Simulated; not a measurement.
# CaMgC2O6: normal modes, part 2 of 2

This session takes CaMgC2O6 and sets out to relax the cell and compute the harmonic modes.

DFT PBEsol, scalar-relativistic, plane waves, PAW. The steps go on from the part before.

### 4 The reference: the undisturbed cell on the scan's mesh

The input, input.yaml:

```yaml
crystal:
  lattice:
    - [2.4062085378, 1.389225147, 5.2961748913]
    - [-2.4062085378, 1.389225147, 5.2961748913]
    - [0.0, -2.7784502941, 5.2961748913]
  atoms:
    - { symbol: Ca, position: [0.0, 0.0, 0.0] }
    - { symbol: Mg, position: [0.5, 0.5, 0.5] }
    - { symbol: C, position: [0.2429065659, 0.2429065659, 0.2429065659] }
    - { symbol: C, position: [0.7570934341, 0.7570934341, 0.7570934341] }
    - { symbol: O, position: [0.4944403764, 0.9616053251, 0.275828655] }
    - { symbol: O, position: [0.275828655, 0.4944403764, 0.9616053251] }
    - { symbol: O, position: [0.9616053251, 0.275828655, 0.4944403764] }
    - { symbol: O, position: [0.5055596236, 0.0383946749, 0.724171345] }
    - { symbol: O, position: [0.724171345, 0.5055596236, 0.0383946749] }
    - { symbol: O, position: [0.0383946749, 0.724171345, 0.5055596236] }
basis:
  ecutwfc: 420
kpoints:
  mp_grid: { grid: [6, 6, 6] }
hamiltonian:
  xc: pbesol
scf:
  occupations: { method: gaussian, width: 0.05 }
output:
  forces: true
  stress: true
  eigenvalues: true
  write_density: true
  write_potential: true
  elf: true
  volumetric_format: npy
```

Started as:

```
> dft run input.yaml --threads 2 --pin off --max-ram 5120MiB --backend cpu --events-out ev --progress --plain --runs-dir out
```

The program printed:

```text
Warning: RAYON_NUM_THREADS=2 ignored (pool sized by the plan → 2); use --threads N
Engine: dft, aarch64-unknown-linux-gnu
Pseudopotentials: kind: paw
Pseudopotential: Ca, paw, valence charge 10, recommended cutoff 420 eV (normal), Ca.paw
Pseudopotential: Mg, paw, valence charge 10, recommended cutoff 420 eV (normal), Mg.paw
Pseudopotential: C, paw, valence charge 4, recommended cutoff 420 eV (normal), C.paw
Pseudopotential: O, paw, valence charge 6, recommended cutoff 420 eV (normal), O.paw
Functional definition: PBEsol
  exchange = pbesol_x
  correlation = pbesol_c
Crystal: 10 atoms, lattice volume = 106.223 Å³
Basis set: ecut = 420 eV, 2003 PW (Γ), exchange–correlation on 80×80×80 points (8 copies of the dense FFT grid, shifted against one another)
Bands: 42, of which v1, the nominal top of the filled ones, is band 32 counted from 1 (31 counted from 0)
Symmetry: 6 space group operations
Space group: R-3 (ITA 148), of the structure as read, at distance tolerance 4.7e-5 Å
k-points: 40 of 216
Non-local potential: Ca, projectors of the file, l = 0: 3, l = 1: 2, l = 2: 2
Non-local potential: Mg, projectors of the file, l = 0: 3, l = 1: 2, l = 2: 1
Non-local potential: C, projectors of the file, l = 0: 2, l = 1: 2, l = 2: 1
Non-local potential: O, projectors of the file, l = 0: 2, l = 1: 2, l = 2: 1
PAW form: soft (Blöchl's): semilocal exchange-correlation on the pseudo side does not see the compensation charge
PAW frozen core: Ca, regenerated for the run's functional, and the local potential with it (the file was generated under x = pbe(κ = 0.804, μ = 0.2195149727645171), c = pbe(β = 0.06672455060314922))
PAW frozen core: Mg, regenerated for the run's functional, and the local potential with it (the file was generated under x = pbe(κ = 0.804, μ = 0.2195149727645171), c = pbe(β = 0.06672455060314922))
PAW frozen core: C, regenerated for the run's functional, and the local potential with it (the file was generated under x = pbe(κ = 0.804, μ = 0.2195149727645171), c = pbe(β = 0.06672455060314922))
PAW frozen core: O, regenerated for the run's functional, and the local potential with it (the file was generated under x = pbe(κ = 0.804, μ = 0.2195149727645171), c = pbe(β = 0.06672455060314922))
PAW one-centre angular grid: Ca, 110 points (default); XC on 64 Gauss nodes
PAW one-centre angular grid: Mg, 110 points (default); XC on 64 Gauss nodes
PAW one-centre angular grid: C, 110 points (default); XC on 64 Gauss nodes
PAW one-centre angular grid: O, 110 points (default); XC on 64 Gauss nodes
Initial density: superposition of atomic densities (neutral atoms: chi_scale 0, normalization atom), corrected by the library's trained network
Initial wavefunctions: pseudopotential atomic-orbital guess
Functional: x = pbesol(κ = 0.804, μ = 0.12345679012345678), c = pbesol(β = 0.046)
SCF iter   1: F=—  HF=-7571.263095 eV  |F-HF|=—  |Δ(HF+E_count)|=         —  Δρ=1.22e-2  dr2=1.19e-1  ethr=1.77e-3  ⟨swp⟩=9.1  Hψ=8945  notcnv=0  defer=20
preconditioner: auto → Resta (q_TF=auto, 2.507 Å⁻¹)  ε∞=3.5  [insulator: Δε(μ)=4.981 eV  Ē_g=16.737 eV  σ=0.050 eV  W_gap=1.00  n_scr=28 (ndim 8)  ℏωp=26.5 eV  f_vac=0.025  D(μ)=0.00/eV (n_scr^D=0)  ε∞_Penn≈3.5]
SCF iter   2: F=—  HF=-7571.231229 eV  |F-HF|=—  |Δ(HF+E_count)|=   3.19e-2  Δρ=2.49e-3  dr2=4.97e-3  ethr=1.87e-4  ⟨swp⟩=2.0  Hψ=3000  notcnv=0  defer=126
SCF iter   3: F=—  HF=-7571.230771 eV  |F-HF|=—  |Δ(HF+E_count)|=   4.58e-4  Δρ=1.08e-3  dr2=1.06e-3  ethr=7.76e-6  ⟨swp⟩=2.0  Hψ=2855  notcnv=0  defer=126
SCF iter   4: F=—  HF=-7571.230941 eV  |F-HF|=—  |Δ(HF+E_count)|=   1.70e-4  Δρ=3.40e-4  dr2=1.13e-4  ethr=1.65e-6  ⟨swp⟩=3.0  Hψ=2953  notcnv=0  defer=126
SCF iter   5: F=—  HF=-7571.230988 eV  |F-HF|=—  |Δ(HF+E_count)|=   4.67e-5  Δρ=7.16e-5  dr2=5.52e-6  ethr=1.76e-7  ⟨swp⟩=2.9  Hψ=3069  notcnv=0  defer=126
SCF iter   6: F=—  HF=-7571.230987 eV  |F-HF|=—  |Δ(HF+E_count)|=   8.98e-7  Δρ=1.49e-5  dr2=2.31e-7  ethr=8.63e-9  ⟨swp⟩=2.8  Hψ=2800  notcnv=0  defer=126
SCF iter   7: F=-7571.230988 eV  HF=-7571.230988 eV  |F-HF|=7.52e-9  |Δ(HF+E_count)|=   4.02e-7  Δρ=3.23e-6  dr2=1.33e-8  ethr=1.56e-10  ⟨swp⟩=15.8  Hψ=12789  notcnv=0
SCF 1 converged in 7 iterations: F = -7571.230988 eV  dr2 = 1.33e-8
SCF converged after 7 iterations
Free energy (F): -7571.230988 eV
Harris-Foulkes:  -7571.230988 eV  (|F-HF|=7.52e-9)
Internal energy: -7571.230988 eV  (E = F + TS)
E sigma→0 (E₀):  -7571.230988 eV
Fermi energy:    7.581511 eV
--- Per-component energies (eV) ---
  E_band       = -607.713453
  E_kinetic    = 1591.424216
  E_local      = -4761.080258  (includes V_loc(G=0)·N_el)
  E_nonlocal   = 505.461117
  E_hartree    = 1632.293441
  E_xc         = -695.860952
  E_vxc        = -885.438426  (∫ρ·V_xc dr)
  E_paw        = -2225.752699  (= ΣΔE_a)
  E_vpaw       = -322.684208  (= ΣTr[D̂ρ^β])
  E_aug_tail   = 0.014972  (compensation charges beyond the density's cutoff)
  E_ewald      = -3618.162410
  E_core_change = 0.431585  (= ΣΔE_core)
  E_smearing   = -0.000000  (= −TS)
  E_closure    = 0.000000  (closes the sum)
  Σ components = -7571.230988   (vs F -7571.230988, Δ=0.00e0)
--- Forces (eV/Å), atoms counted from 1 ---
  atom   1  Ca     0.00000000     0.00000000     0.00000000
  atom   2  Mg     0.00000000     0.00000000     0.00000000
  atom   3  C     -0.00000000    -0.00000000     0.00116977
  atom   4  C      0.00000000     0.00000000    -0.00116977
  atom   5  O     -0.00066577     0.00004056    -0.00041686
  atom   6  O      0.00029776    -0.00059686    -0.00041686
  atom   7  O      0.00036801     0.00055630    -0.00041686
  atom   8  O      0.00066577    -0.00004056     0.00041686
  atom   9  O     -0.00029776     0.00059686     0.00041686
  atom  10  O     -0.00036801    -0.00055630     0.00041686
  max |Σ_I F_I| component: 1.14e-18 eV/Å
--- Stress (GPa, compression-positive) ---
       -0.012969      -0.000003      -0.000000
        0.000003      -0.012969      -0.000000
       -0.000000      -0.000000      -0.001949
  P = ⅓ Tr σ = -0.0093 GPa (-0.093 kbar)
--- Band table (eV; the first three rows and the last of 40) ---
  k-point 0: bands = ["-67.1536", "-34.1111", "-34.1111", "-34.0947", "-32.5913", "-16.7034", "-16.4423", "-14.0812", "-14.0812", "-13.5987", "-13.3289", "-13.3289", "-12.8686", "-12.8686", "-3.2093", "-2.8473", "-1.5357", "-1.0394", "-1.0394", "-0.9715", "-0.9715", "0.3747", "3.1114", "3.1114", "3.4411", "3.4411", "3.4524", "3.4524", "4.1142", "4.3698", "4.3698", "4.6298", "10.5675", "10.6894", "10.9384", "12.3090", "12.3090", "12.6727", "14.1935", "14.1935", "15.3551", "17.0069"]
  k-point 1: bands = ["-67.1536", "-34.1112", "-34.1111", "-34.0947", "-32.5910", "-16.6821", "-16.4295", "-14.1102", "-14.0485", "-13.7882", "-13.3341", "-13.1526", "-12.9355", "-12.8698", "-3.0577", "-2.7682", "-1.4316", "-1.0978", "-0.9869", "-0.9615", "-0.8541", "0.2416", "3.0160", "3.1094", "3.2467", "3.2606", "3.3786", "3.4372", "4.1190", "4.1922", "4.4824", "4.7162", "10.5235", "10.7820", "11.3722", "12.2762", "12.2977", "12.6219", "14.1385", "14.1939", "15.7034", "16.6241"]
  k-point 2: bands = ["-67.1536", "-34.1113", "-34.1111", "-34.0946", "-32.5904", "-16.6121", "-16.4339", "-14.1721", "-14.1132", "-13.7914", "-13.3490", "-13.1818", "-12.9448", "-12.8492", "-2.7478", "-2.5440", "-1.3441", "-1.0893", "-0.9934", "-0.7683", "-0.6300", "-0.0484", "2.6349", "2.6843", "2.9020", "3.2061", "3.4012", "3.4580", "3.9394", "3.9764", "4.7710", "4.8879", "10.5474", "10.9429", "12.0861", "12.2259", "12.4019", "12.5911", "14.0271", "14.2565", "15.3780", "16.0612"]
  k-point 39: bands = ["-67.1536", "-34.1111", "-34.1111", "-34.0947", "-32.5912", "-16.6958", "-16.4557", "-14.0989", "-14.0989", "-13.5925", "-13.2812", "-13.2812", "-12.8987", "-12.8987", "-3.2866", "-2.9813", "-1.1447", "-1.1447", "-0.8173", "-0.8173", "-0.5733", "-0.3994", "2.8923", "2.8923", "3.3826", "3.3826", "3.9653", "3.9653", "4.0296", "4.0296", "4.2989", "4.3950", "10.1229", "10.2383", "12.2599", "12.2599", "12.7288", "13.1996", "13.2833", "14.1873", "14.1873", "17.3220"]
```

Wall time 6.4 s (2 threads of Arm Neoverse V2, shared host); peak memory 0.46 GiB.

Axes a, b and c in the maps are those of this run's conventional cell (a, b, c = 4.812, 4.812, 15.889 Å).

Density in a lattice plane of the grid's cell (edges 4.81 and 15.89 Å, at 0.000 of the third edge), which holds Ca and Mg and C.

Values in e/Å³, 12 rows by 6 columns:
```
 0.07  0.06  0.08  2.17  4.84  0.21
 0.08  0.09  0.11  0.10  0.11  0.06
 1.62  3.50  4.99  0.14  0.08  0.62
 0.04  0.05  0.06  0.06  0.06  0.04
 0.05  0.10  0.08  0.62  4.83  0.40
31.41  0.23  0.10  0.07  0.10  0.23
 0.05  0.40  4.83  0.62  0.08  0.10
 0.04  0.04  0.06  0.06  0.06  0.05
 1.62  0.62  0.08  0.14  4.99  3.50
 0.08  0.06  0.11  0.10  0.11  0.09
 0.07  0.21  4.84  2.17  0.08  0.06
 6.92  1.07  0.06  0.06  0.06  1.07
```
Columns run along the first of these edges and rows up along the second, over one cell in 6 and 12 even steps from the bottom left corner. Atoms in the plane (fractional): Ca at (0.00, 0.00), Mg at (0.00, 0.50), C at (1.00, 0.76), C at (0.00, 0.24).

ELF in the same plane.

Ten even steps from '0' (0.01) to '9' (0.86):
```
94019963
00029792
00004720
67980003
09393014
44860002
00000220
00107994
10107991
24010104
11997010
04997010
00220000
42000684
04103939
63000897
00274000
02979200
93699104
89000009
```
Columns run along the first of these edges and rows up along the second, over one cell in 8 and 20 even steps from the bottom left corner. Atoms in the plane (fractional): Ca at (0.00, 0.00), Mg at (0.00, 0.50), C at (1.00, 0.76), C at (0.00, 0.24).

Both are smooth fields of the valence electrons: close to the nuclei they are not physical.

Maxima of ELF outside the ion cores: 0.89 beside O, off the lines to its neighbours, 0.6 Å from O; 0.86 on the C–O line, 0.6 Å from C.

The reference gives a free energy of -7571.2310 eV, pressure -0.01 GPa, largest force 0.001 eV/Å and gap on the mesh 5.08 eV.

### 5 Harmonic modes of this cell

input.yaml, as its differences from that of step 4:

```diff
@@ -25,8 +25,8 @@
 output:
-  forces: true
-  stress: true
   eigenvalues: true
-  write_density: true
-  write_potential: true
-  elf: true
-  volumetric_format: npy
+phonons:
+  method: fd
+  supercell: [1, 1, 1]
+  amplitude: 0.02
+  eigenvectors: true
+  dielectric: false
```

Started as:

```
> dft run input.yaml --threads 2 --pin off --max-ram 5120MiB --backend cpu --events-out ev --progress --plain --runs-dir out
```

The program printed, cut to the lines that bear on the results:

```text
Warning: RAYON_NUM_THREADS=2 ignored (pool sized by the plan → 2); use --threads N
[...]
[... 6 set-up lines as earlier in the session ...]
[...]
Crystal: 10 atoms, lattice volume = 106.223 Å³
Basis set: ecut = 420 eV, 2003 PW (Γ), exchange–correlation on 80×80×80 points (8 copies of the dense FFT grid, shifted against one another)
Bands: 42, of which v1, the nominal top of the filled ones, is band 32 counted from 1 (31 counted from 0)
[... 1 set-up line as earlier in the session ...]
k-points: 40 of 216
[...]
  atom   8  O      0.00068214    -0.00002550     0.00042723
[...]
--- Band table (eV; the first three rows and the last of 40) ---
[...]
--- Phonons: 10 displaced members + reference (amplitude 0.02 Å, Σ member SCF iterations 86) ---
  symmetry images taken by strict's conditions (phonons.symmetry_images: auto; settled by no image being taken that strict refuses)
  ASR residual: 3.118e-2 → 0.000e0 eV/Å²; symmetrization residual: 1.974e-2 eV/Å²
  largest component of a force at the reference: 1.2e-3 eV/Å
  ASR residual per site (eV/Å²): 1.56e-3 8.41e-3 3.12e-2 3.12e-2 1.98e-2 1.86e-2 1.56e-2 1.98e-2 1.86e-2 1.56e-2
  Γ frequencies (cm⁻¹): 0.00 0.00 0.00 148.53 148.53 149.44 175.93 175.93 222.25 250.35 250.35 297.23 297.23 308.31 338.23 346.85 346.85 359.24 700.27 700.27 703.43 703.43 832.78 838.71 1087.92 1088.15 1416.40 1416.40 1437.57 1437.57
  density of states and harmonic sums: on the 15×15×15 q-mesh, interpolated from the force constants of a 1×1×1 supercell (no non-analytic term)
  largest difference from the sums on the solved wave vectors: F 5.50e-1 eV, S 7.97e-4 and C_V 2.46e-4 eV/K
[...]
```

Run time: 3.4 min. Hardware: 2 threads of Arm Neoverse V2, shared host; peak memory 0.67 GiB.

Wavenumbers in cm⁻¹, from the file of eigenvectors (i: imaginary; no LO–TO term): 1: 0, 2: 0, 3: 0, 4: 149, 5: 149, 6: 149, 7: 176, 8: 176, 9: 222, 10: 250, 11: 250, 12: 297, 13: 297, 14: 308, 15: 338, 16: 347, 17: 347, 18: 359, 19: 700, 20: 700, 21: 703, 22: 703, 23: 833, 24: 839, 25: 1088, 26: 1088, 27: 1416, 28: 1416, 29: 1438, 30: 1438. Three modes near zero are the rigid translations.

### 6 What came out

The summary covers parts 1 to 2. Changes of volume or cell count from the first structure of part 1.

```
                                                               quantity                                                                        value
                                            relaxed cell (conventional)  a = 4.812 Å, b = 4.812 Å, c = 15.889 Å, α = 90.00°, β = 90.00°, γ = 120.00°
                                                   space group (0.01 Å)                                                                R-3 (No. 148)
                                                                 volume                                                                10.62 Å³/atom
formation energy (elements from runs with the same settings, not shown)                                                                -2.24 eV/atom
                                                                  modes                                                       30 from 0 to 1438 cm⁻¹
```

The relaxed volume is 0.8 % smaller than at the start. The start is a reported cell, which holds thermal expansion that this zero-temperature run lacks. No mode of this cell is imaginary beyond 10 cm⁻¹; other wave vectors were not probed.
